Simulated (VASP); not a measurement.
# Settings for AlP: density of states

AlP, F-43m (no. 216), 2 atoms in the cell. MS2; PAW potentials P, Al (PBE set). VASP 6.6.1.

Wanted: density of states by 0.5 eV bins within 8 %; centre of the states within 12 eV below the valence top within 0.03 eV.

What the run is for: density of states; Accuracy asked: standard.

POSCAR:
```
AlP
1.0
    0.0000000000      2.7255000000      2.7255000000
    2.7255000000      0.0000000000      2.7255000000
    2.7255000000      2.7255000000      0.0000000000
P Al
1 1
Direct
    0.7500000000      0.7500000000      0.7500000000
    0.0000000000      0.0000000000      0.0000000000
```

The series start from Plane-wave cutoff (eV): 290; k-point mesh: 12 × 12 × 12; Energy points (NEDOS): 2001; Occupations for the DOS: ISMEAR=-5; Electronic threshold (eV): 1e-6; Precision mode (PREC): Accurate. Each series keeps the choices made before it, and each single choice may use up half of a tolerance.

## Plane-wave cutoff (eV)

| Plane-wave cutoff (eV) | Density of states by 0.5 eV bins, largest deviation against the largest value | Centre of the states within 12 eV below the valence top (eV) | SCF iterations | Time (s) |
|---|---|---|---|---|
| 200 | 8.4 % | -4.543 | 19 | 25 |
| 260 | 2 % | -4.531 | 18 | 30 |
| 290 | 1.6 % | -4.528 | 18 | 47 |
| 330 | 0.6 % | -4.530 | 19 | 42 |
| 410 | 0.069 % | -4.527 | 15 | 49 |
| 510 (reference) | 0 % | -4.527 | 19 | 62 |

Chosen: 260, the loosest value from which every tighter one stays within half of the tolerance.

## k-point mesh

| k-point mesh | Density of states by 0.5 eV bins, largest deviation against the largest value | Centre of the states within 12 eV below the valence top (eV) | SCF iterations | Time (s) |
|---|---|---|---|---|
| 5 × 5 × 5 | 38 % | -4.527 | 18 | 4.4 |
| 6 × 6 × 6 | 21 % | -4.530 | 18 | 6.2 |
| 8 × 8 × 8 | 8.1 % | -4.530 | 18 | 10 |
| 10 × 10 × 10 | 5.4 % | -4.527 | 18 | 16 |
| 12 × 12 × 12 | 4.2 % | -4.531 | 18 | 30 |
| 14 × 14 × 14 | 2.5 % | -4.530 | 18 | 36 |
| 17 × 17 × 17 | 0.98 % | -4.530 | 18 | 63 |
| 20 × 20 × 20 | 0.54 % | -4.531 | 18 | 96 |
| 25 × 25 × 25 (reference) | 0 % | -4.535 | 18 | 170 |

Chosen: 14 × 14 × 14.

## Energy points (NEDOS)

| Energy points (NEDOS) | Density of states by 0.5 eV bins, largest deviation against the largest value | Centre of the states within 12 eV below the valence top (eV) | SCF iterations | Time (s) |
|---|---|---|---|---|
| 301 | 9 % | -4.586 | 18 | 40 |
| 501 | 0.57 % | -4.549 | 18 | 40 |
| 1001 | 0.57 % | -4.522 | 18 | 40 |
| 2001 | 0.37 % | -4.530 | 18 | 36 |
| 4001 (reference) | 0 % | -4.530 | 18 | 40 |

Chosen: 1001.

Taking the looser value saves no time here.

## Occupations for the DOS

| Occupations for the DOS | Density of states by 0.5 eV bins, largest deviation against the largest value | Centre of the states within 12 eV below the valence top (eV) | SCF iterations | Time (s) |
|---|---|---|---|---|
| ISMEAR=-5 | 0 % | -4.522 | 18 | 40 |
| ISMEAR=-4 | 0 % | -4.522 | 18 | 40 |
| ISMEAR=0 SIGMA=0.05 | 6.8 % | -4.514 | 18 | 40 |
| ISMEAR=0 SIGMA=0.1 | 5.7 % | -4.515 | 18 | 40 |
| ISMEAR=-15 SIGMA=0.025 | 1.4 % | -4.537 | 18 | 40 |

Chosen: ISMEAR=-5; no other choice that stays within half of the tolerance saves 30 % of the time.

## Electronic threshold (eV)

| Electronic threshold (eV) | Density of states by 0.5 eV bins, largest deviation against the largest value | Centre of the states within 12 eV below the valence top (eV) | SCF iterations | Time (s) |
|---|---|---|---|---|
| 0.001 | 1.4 % | -4.519 | 12 | 28 |
| 0.0001 | 0.13 % | -4.522 | 14 | 32 |
| 1e-5 | 0.07 % | -4.522 | 15 | 34 |
| 1e-6 (reference) | 0 % | -4.522 | 18 | 40 |

Chosen: 0.001.

## Precision mode (PREC)

| Precision mode (PREC) | Density of states by 0.5 eV bins, largest deviation against the largest value | Centre of the states within 12 eV below the valence top (eV) | SCF iterations | Time (s) |
|---|---|---|---|---|
| Normal | 0.26 % | -4.519 | 12 | 15 |
| Accurate (reference) | 0 % | -4.519 | 12 | 28 |

Chosen: Normal.

## All choices together

| Input | Density of states by 0.5 eV bins, largest deviation against the largest value | Centre of the states within 12 eV below the valence top (eV) | Time (s) |
|---|---|---|---|
| defaults for smearing, thresholds and mesh (naive) | 104 % | -4.543 | 2.8 |
| chosen settings | 2 % | -4.519 | 15 |
| reference settings throughout | 0 % | -4.528 | 432 |

The tolerance is met.

## The input

INCAR:
```
ALGO = Normal
EDIFF = 0.001
EFERMI = MIDGAP
ENCUT = 260
GGA_COMPAT = False
ISMEAR = -5
KPAR = 2
LASPH = True
LCHARG = False
LMIXTAU = True
LORBIT = 11
LREAL = False
LWAVE = False
METAGGA = MS2
NBANDS = 20
NEDOS = 1001
NELM = 120
PREC = Normal
```

KPOINTS:
```
Automatic mesh
0
Gamma
  14 14 14
  0 0 0
```

Commands:
```
cat potpaw_PBE.64/P/POTCAR potpaw_PBE.64/Al/POTCAR > POTCAR
mpirun -np 2 vasp_std > vasp.out
```

The chosen input took VASP 6.6.1 15 s on 2 cores (AMD EPYC 9R45 (Zen 5)), a shared host.

## An input that fails: broadening that wipes out the structure, with further changes

It runs to its end, but against the unchanged starting input it is off by 19 % in the density of states by 0.5 eV bins, 0.011 eV in the centre of the states within 12 eV below the valence top.

Changes against the starting input:
```
- ISMEAR = -5
- NELM = 120
+ ISMEAR = 0
+ NELM = 71
+ SIGMA = 0.5
```
